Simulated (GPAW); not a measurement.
# VSe2 (P-3m1) in GPAW: notebook

One crystal, VSe2, is run at these levels: PBE, vdW-DF; tasks: band structure.

Everything below comes from runs of GPAW 26.7.0. Logs are shortened: lines on timing, memory, paths and dates and some standing lists are left out, and cuts for length are marked. The log counts tension as positive stress, the text compression.

**1. The structure**

It takes space group P-3m1 (No. 164, trigonal). Conventional cell: a = 3.355 Å, b = 3.355 Å, c = 6.134 Å, α = 90.00°, β = 90.00°, γ = 120.00°. Se (site symmetry 3m) is surrounded by 3 V at 2.47 Å. V (site symmetry -3m) has 6 Se at 2.47 Å as nearest neighbours.

**2. Band structure, PBE, collinear spin, ferromagnetic start**

File run.py:

```python
from ase.dft.bandgap import bandgap
from ase.io import read, write
from gpaw import GPAW

atoms = read('VSe2.cif')
atoms.set_initial_magnetic_moments([0.0, 0.0, 2.0])

calc = GPAW(mode='fd',
            h=0.16,
            xc='PBE',
            kpts={'size': (6, 6, 3), 'gamma': True},
            occupations={'name': 'fermi-dirac', 'width': 0.05},
            nbands=25,
            convergence={'density': 1e-05, 'energy': 1e-05},
            maxiter=150,
            txt='gpaw.txt')
atoms.calc = calc
energy = atoms.get_potential_energy()
forces = atoms.get_forces()
calc.write('gs.gpw')
write('result.traj', atoms)
print(f'Energy: {energy:.6f} eV')
print('Forces (eV/A):')
print(forces.round(4))
print('Moments:', calc.get_magnetic_moments().round(3))
print('Fermi level:', round(calc.get_fermi_level(), 4), 'eV')
print(f'Gap: {bandgap(calc)[0]:.4f} eV, direct: {bandgap(calc, direct=True)[0]:.4f} eV')

path = atoms.cell.bandpath('GMKGALHA,LM,KH', npoints=80, eps=1e-4)
bs_calc = calc.fixed_density(kpts=path, symmetry='off', nbands=39,
                             convergence={'bands': 'CBM+6.0', 'eigenstates': 1e-6}, txt='bands.txt')
bs = bs_calc.band_structure()
bs.write('bs.json')
print(f'Gap on the path: {bandgap(bs_calc)[0]:.4f} eV')
```

File VSe2.cif:

```cif
data_VSe2
_cell_length_a 3.35500000
_cell_length_b 3.35500000
_cell_length_c 6.13400000
_cell_angle_alpha 90.00000000
_cell_angle_beta 90.00000000
_cell_angle_gamma 120.00000000
_space_group_name_H-M_alt 'P1'
_space_group_name_Hall 'P 1'
_space_group_IT_number 1
loop_
_space_group_symop_operation_xyz
'x,y,z'
loop_
_atom_site_label
_atom_site_type_symbol
_atom_site_symmetry_multiplicity
_atom_site_Wyckoff_symbol
_atom_site_fract_x
_atom_site_fract_y
_atom_site_fract_z
_atom_site_occupancy
Se1 Se 1 a 0.6666666667 0.3333333333 0.7500000000 1
Se2 Se 1 a 0.3333333333 0.6666666667 0.2500000000 1
V1 V 1 a 0.0000000000 0.0000000000 0.0000000000 1
```

Potentials or basis: GPAW PAW data sets (gpaw-data 1.2.1), fd.

The run is started by

```
OMP_NUM_THREADS=1 python run.py
```

gpaw.txt:

```text
__  _  _
 | _ |_)|_||  |
 |__||  | ||/\| - 26.7.0

Input parameters:
  mode=FD(),
  convergence={'density': 1e-05, 'energy': 1e-05},
  h=0.16,
  kpts=MonkhorstPack(size=(6, 6, 3), gamma=True),
  maxiter=150,
  nbands=25,
  occupations=Occupations(name='fermi-dirac', width=0.05),
  xc=XC(name='PBE')

Diagonalizing LCAO Hamiltonian
Converting LCAO to fd mode

            Se

         Se

       V

Atoms  # Å, Bohr magnetons
|   | symbol |         x |        y |        z |    initial magnetic moments |
|---|--------|-----------|----------|----------|-----------------------------|
| 0 |     Se |  1.677500 | 0.968505 | 4.600500 | ( 0.0000,  0.0000,  0.0000) |
| 1 |     Se | -0.000000 | 1.937010 | 1.533500 | ( 0.0000,  0.0000,  0.0000) |
| 2 |      V |  0.000000 | 0.000000 | 0.000000 | ( 0.0000,  0.0000,  2.0000) |

Unit cell  # Å
| periodic |         x |        y |        z |  lengths |     angles |
|----------|-----------|----------|----------|----------|------------|
|      yes |  3.355000 | 0.000000 | 0.000000 | 3.355000 |  90.000000 |
|      yes | -1.677500 | 2.905515 | 0.000000 | 3.355000 |  90.000000 |
|      yes |  0.000000 | 0.000000 | 6.134000 | 6.134000 | 120.000000 |

Number of symmetries: 12
Symmetry operations  # r_c * U_cc + t_c -> r_c
|    | kind |            matrix            |
|----|------|------------------------------|
|  0 |  σ   |  1, 1, 0,  0,-1, 0,  0, 0, 1 |
|  1 |  S6  |  1, 1, 0, -1, 0, 0,  0, 0,-1 |
|  2 |  E   |  1, 0, 0,  0, 1, 0,  0, 0, 1 |
|  3 |  C2  |  1, 0, 0, -1,-1, 0,  0, 0,-1 |
|  4 |  C2  |  0, 1, 0,  1, 0, 0,  0, 0,-1 |
|  5 |  C3  |  0, 1, 0, -1,-1, 0,  0, 0, 1 |
|  6 |  S6  |  0,-1, 0,  1, 1, 0,  0, 0,-1 |
|  7 |  σ   |  0,-1, 0, -1, 0, 0,  0, 0, 1 |
|  8 |  σ   | -1, 0, 0,  1, 1, 0,  0, 0, 1 |
|  9 |  i   | -1, 0, 0,  0,-1, 0,  0, 0,-1 |
| 10 |  C3  | -1,-1, 0,  1, 0, 0,  0, 0, 1 |
| 11 |  C2  | -1,-1, 0,  0, 1, 0,  0, 0,-1 |

BZ-sampling:
  Number of BZ points: 108
  Number of IBZ points: 17

  Monkhorst-Pack size: [6, 6, 3]
  Monkhorst-Pack shift: [0.08333333333333333, 0.08333333333333333, 0.0]

K-points  # in reciprocal-cell coordinates
|     |                                coordinates |     weight |
|-----|--------------------------------------------|------------|
|   0 | (  0.00000000,   0.00000000,   0.00000000) | 0.00925926 |
|   1 | (  0.00000000,   0.00000000,   0.33333333) | 0.01851852 |
|   2 | (  0.16666667,   0.00000000,  -0.33333333) | 0.05555556 |
|   3 | (  0.16666667,   0.00000000,   0.00000000) | 0.05555556 |
|   4 | (  0.16666667,   0.00000000,   0.33333333) | 0.05555556 |
|   5 | (  0.33333333,  -0.16666667,   0.00000000) | 0.05555556 |
|   6 | (  0.33333333,  -0.16666667,   0.33333333) | 0.11111111 |
|   7 | (  0.33333333,   0.00000000,  -0.33333333) | 0.05555556 |
|   8 | (  0.33333333,   0.00000000,   0.00000000) | 0.05555556 |
|   9 | (  0.33333333,   0.00000000,   0.33333333) | 0.05555556 |
| ... |                                            |            |
|  16 | (  0.50000000,   0.50000000,   0.33333333) | 0.05555556 |

Uniform wave function grid shape: (np.int64(20), np.int64(20), np.int64(40))
Spin-components: 2 (collinear spins)
Bands:           25
Projectors:      16
Spin-degeneracy: 1
Datatype:        complex128

Parallelization:
  kpt:    1
  domain: 1
  band:   1

Density:
  Valence electrons: 25.0
  Components: 2
  Grid points: [20 20 40]
  Charge: 0.0  # |e|

Potential:
  Grid points: [20 20 40]

species:
  Se:
    name:    Selenium
    Z:       34.0
    valence: 6
    core:    28
    charge:  0.0  # [|e|]
    compensation charges:
      type: gauss
      rc: 0.27  # [Å]
      lmax: 2
    cutoffs:
      filter: 1.77  # [Å]
      core: 2.67  # [Å]
    projectors
    | kind |    occ | energy [eV] | rcut [Å] |
    |------|--------|-------------|----------|
    |   4s |  2.000 |     -17.277 |    0.847 |
    |   4p |  4.000 |      -6.512 |    1.005 |
    |    s |        |       9.935 |    0.847 |
    |    p |        |      20.699 |    1.005 |
    |    d |        |       0.000 |    0.847 |

    Using partial waves for Se as LCAO basis

  V:
    name:    Vanadium
    Z:       23.0
    valence: 13
    core:    10
    charge:  0.0  # [|e|]
    compensation charges:
      type: gauss
      rc: 0.37  # [Å]
      lmax: 2
    cutoffs:
      filter: 2.14  # [Å]
      core: 0.96  # [Å]
    projectors
    | kind |    occ | energy [eV] | rcut [Å] |
    |------|--------|-------------|----------|
    |   3s |  2.000 |     -70.222 |    1.254 |
    |   4s |  2.000 |      -4.702 |    1.254 |
    |   3p |  6.000 |     -44.043 |    1.281 |
    |   4p |  0.000 |      -1.444 |    1.281 |
    |   3d |  3.000 |      -5.164 |    1.169 |
    |    d |        |      22.047 |    1.169 |

    Using partial waves for V as LCAO basis

Reference energy: -158027.559823  # eV

eigensolver:
  PPCG
  Converge bands: occupied
  niter=2

density mixing:
  MSR1-Mixer
  Pratt-step length: 0.05
  Maximum mixing coefficient: 0.75
  Old densities: 10
  SVD Regularization: 0.005
  Good broyden scale: 1.0
  Trust region scale: 1.0
  Backstep threshold: 4.0
  History deletion threshold: 6.0
  Fourier metric: weight=20.0, sigma=0.015

occupation numbers:
  Fermi-Dirac:
    width: 0.0500  # eV

FastPoissonSolver using
    Stencil: 8*3+1=25 point O(h^6) finite-difference Laplacian
    FFT axes: [np.int64(0), np.int64(1), np.int64(2)]
    FST axes: []

xc functional:
  name: PBE with 2 nearest neighbor stencil
interpolation: tri-quintic # 5. degree polynomial

convergence criteria:
- Maximum integral of absolute [dens]ity change: 1e-05 electrons / valence electron
- Maximum [total energy] change in last 3 cyles: 1e-05 eV / valence electron
- Maximum integral of absolute [eigenst]ate change: 4e-08 eV^2 / valence electron
maximum number of iterations: 150

SCF iterations
|iter     | |      energy | eigst |  dens |  magmom |
|---------|-|-------------|-------|-------|---------|
|iter:   1| |  -17.585577 | +0.72 |       |  +2.0019|
|iter:   2| |  -17.574012 | -0.62 | -1.02 |  +1.9501|
|iter:   3| |  -19.970656 | -0.36 | -1.04 |  +1.0753|
|iter:   4| |  -18.572870 | -0.51 | -0.73 |  +1.3319|
|iter:   5| |  -17.536045 | -0.98 | -0.93 |  +1.1882|
|iter:   6| |  -17.521421 | -1.82 | -1.43 |  +0.7753|
|iter:   7| |  -17.526520 | -2.92 | -2.07 |  +0.6735|
|iter:   8| |  -17.530091 | -3.22 | -2.21 |  +0.5974|
|iter:   9| |  -17.530375 | -3.94 | -2.64 |  +0.5932|
|iter:  10| |  -17.530372 | -4.36 | -3.10 |  +0.5805|
|iter:  11| |  -17.530365c| -5.34 | -3.55 |  +0.5799|
|iter:  12| |  -17.530360c| -6.08 | -3.97 |  +0.5791|
|iter:  13| |  -17.530360c| -7.01 | -4.81 |  +0.5790|
|iter:  14| |  -17.530360c| -7.80c| -5.29c|  +0.5790|

Converged in 14 steps
Energy contributions relative to reference atoms: (reference = -158027.559823)

Energy contributions:
  Kinetic:          17.773839
  Coulomb:         -18.225030
  Zero:              0.123728
  External:          0.000000
  Xc:              -17.196896
  Entropy:          -0.012005
  Spinorbit:         0.000000
  ----------------------------
  Free energy:     -17.536363
  Extrapolated:    -17.530360

dipole moment: (-4.048812, -7.012748, -14.805014)  # |e|*Ang

Total magnetic moment: (0.000000, 0.000000, 0.578951)

Local magnetic moments
|        x |        y |         z |
|----------|----------|-----------|
| 0.000000 | 0.000000 | -0.032077 |  # Se   0
| 0.000000 | 0.000000 | -0.032077 |  # Se   1
| 0.000000 | 0.000000 |  0.596460 |  # V    2

Fermi level: 7.076
Eigenvalues  # (at kpt = [0.000, 0.000, 0.000])
| band index |      eig [eV] | occ [0-1] |      eig [eV] | occ [0-1] |
|------------|---------------|-----------|---------------|-----------|
|          0 |       -57.975 |     1.000 |       -57.351 |     1.000 |
|        ... |               |           |               |           |
|          4 |        -7.593 |     1.000 |        -7.610 |     1.000 |
|          5 |        -6.167 |     1.000 |        -6.209 |     1.000 |
|          6 |         1.032 |     1.000 |         1.106 |     1.000 |
|          7 |         4.497 |     1.000 |         4.678 |     1.000 |
|          8 |         4.497 |     1.000 |         4.678 |     1.000 |
|          9 |         6.593 |     1.000 |         6.678 |     1.000 |
|         10 |         6.594 |     1.000 |         7.220 |     0.053 |
|         11 |         6.648 |     1.000 |         7.246 |     0.033 |
|         12 |         6.703 |     0.999 |         7.246 |     0.032 |
|         13 |         7.870 |     0.000 |         7.811 |     0.000 |
|         14 |         7.870 |     0.000 |         7.811 |     0.000 |
|         15 |        10.231 |     0.000 |        10.360 |     0.000 |
|         16 |        10.231 |     0.000 |        10.360 |     0.000 |
|         17 |        13.287 |     0.000 |        13.381 |     0.000 |
|         18 |        13.309 |     0.000 |        13.399 |     0.000 |
|        ... |               |           |               |           |
|         24 |        20.186 |     0.000 |        20.261 |     0.000 |

No gap
No difference between direct/indirect transitions

Forces  # eV/Ang
|        x |        y |        z |
|----------|----------|----------|
|  0.00000 |  0.00000 | -0.44581 |  # Se   0
| -0.00000 | -0.00000 |  0.44581 |  # Se   1
|  0.00000 |  0.00000 |  0.00000 |  # V    2

# Writing to gs.gpw (mode='')
```

It took 13 min on 1 thread of AMD EPYC 7B13 (Zen 3), shared host; peak memory 2.3 GiB.

What came out:

| Property | Result |
| --- | --- |
| Free energy | -17.5364 eV |
| Largest force | 0.446 eV/Å |
| Band gap along the path | none (metal or under the smearing width) |
| Net moment | 0.58 μB per cell |
| Site moments | Se -0.03; V +0.60 μB |

Forces on the atoms (eV/Å):
```
Se   0.000  0.000 -0.446
Se   0.000  0.000  0.446
V    0.000  0.000  0.000
```

Levels at the corners of the path, in eV from the Fermi level:
Spin up:
| point | band 9 | band 10 | band 11 | band 12 | band 13 | band 14 | band 15 | band 16 | band 17 | band 18 |
| --- | --- | --- | --- | --- | --- | --- | --- | --- | --- | --- |
| Γ | -2.58 | -0.48 | -0.48 | -0.43 | -0.37 | 0.79 | 0.79 | 3.15 | 3.15 | 6.21 |
| M | -3.32 | -3.03 | -2.69 | -1.31 | -0.80 | 0.39 | 0.88 | 2.63 | 3.18 | 6.19 |
| K | -4.62 | -3.07 | -3.00 | -3.00 | 0.34 | 0.73 | 0.73 | 1.96 | 1.96 | 5.35 |
| Γ | -2.58 | -0.48 | -0.48 | -0.43 | -0.37 | 0.79 | 0.79 | 3.15 | 3.15 | 6.21 |
| A | -2.55 | -2.55 | -0.49 | -0.49 | 0.31 | 0.63 | 0.63 | 3.40 | 3.40 | 6.54 |
| L | -3.34 | -2.82 | -1.69 | -1.13 | -1.01 | 0.39 | 0.86 | 2.72 | 3.38 | 4.90 |
| H | -4.53 | -3.65 | -2.62 | -2.62 | 0.35 | 0.35 | 0.35 | 2.79 | 2.79 | 6.69 |
| A | -2.55 | -2.55 | -0.49 | -0.49 | 0.31 | 0.63 | 0.63 | 3.40 | 3.40 | 6.54 |
| L | -3.34 | -2.82 | -1.69 | -1.13 | -1.01 | 0.39 | 0.86 | 2.72 | 3.38 | 4.90 |
| M | -3.32 | -3.03 | -2.69 | -1.31 | -0.80 | 0.39 | 0.88 | 2.63 | 3.18 | 6.19 |
| K | -4.62 | -3.07 | -3.00 | -3.00 | 0.34 | 0.73 | 0.73 | 1.96 | 1.96 | 5.35 |
| H | -4.53 | -3.65 | -2.62 | -2.62 | 0.35 | 0.35 | 0.35 | 2.79 | 2.79 | 6.69 |
Spin down:
| point | band 9 | band 10 | band 11 | band 12 | band 13 | band 14 | band 15 | band 16 |
| --- | --- | --- | --- | --- | --- | --- | --- | --- |
| Γ | -2.40 | -0.40 | 0.14 | 0.17 | 0.17 | 0.73 | 0.73 | 3.28 |
| M | -3.17 | -3.02 | -2.53 | -1.34 | -0.30 | 1.05 | 1.54 | 2.88 |
| K | -4.55 | -3.07 | -2.91 | -2.91 | 0.98 | 1.32 | 1.32 | 2.23 |
| Γ | -2.40 | -0.40 | 0.14 | 0.17 | 0.17 | 0.73 | 0.73 | 3.28 |
| A | -2.37 | -2.37 | 0.16 | 0.16 | 0.57 | 0.57 | 0.86 | 3.52 |
| L | -3.22 | -2.67 | -1.68 | -1.03 | -0.60 | 1.05 | 1.51 | 2.95 |
| H | -4.44 | -3.66 | -2.53 | -2.53 | 0.94 | 0.94 | 0.98 | 3.02 |
| A | -2.37 | -2.37 | 0.16 | 0.16 | 0.57 | 0.57 | 0.86 | 3.52 |
| L | -3.22 | -2.67 | -1.68 | -1.03 | -0.60 | 1.05 | 1.51 | 2.95 |
| M | -3.17 | -3.02 | -2.53 | -1.34 | -0.30 | 1.05 | 1.54 | 2.88 |
| K | -4.55 | -3.07 | -2.91 | -2.91 | 0.98 | 1.32 | 1.32 | 2.23 |
| H | -4.44 | -3.66 | -2.53 | -2.53 | 0.94 | 0.94 | 0.98 | 3.02 |

Caveat: the k mesh is coarse (spacing up to 0.36 Å⁻¹), so the values aren't converged; the real-space grid adds noise to forces.

(Continued in part 2 of 2.)
